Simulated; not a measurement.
## Tl: the effect of functional

Tl:

```xyz
2
Lattice="3.4560 0.0000 0.0000 -1.7280 2.9930 0.0000 0.0000 0.0000 5.5250" Properties=species:S:1:pos:R:3 pbc="T T T"
Tl    1.7280    0.9977    4.1438
Tl    0.0000    1.9953    1.3813
```

Alike in all runs:

* Program: an electronic-structure code
* Task: band structure
* Potentials or basis: all-electron LAPW, scalar-relativistic
* Cutoff: 167 eV (chosen from the basis error)
* Basis error allowed: 0.001 eV/atom
* k mesh: 9 × 9 × 5
* Occupations: fermi-dirac, width 0.05 eV
* Spin: no spin polarisation

```tsv
functional	pressure (GPa)
LDA	-1.6
PBE	3.4
PBEsol	0.2
RPBE	5.4
revPBE	?
BLYP	7.2
r2SCAN	2.1
```

Question: What does the run with functional revPBE give?

Answer: Pressure 4.8 GPa.

Timing: 7 timed runs behind this (inputs of 2 atoms) needed 16 to 21 s of wall time each (median 18 s), on one thread of Arm Neoverse V1. The hosts were shared with other jobs. The program was a development build.
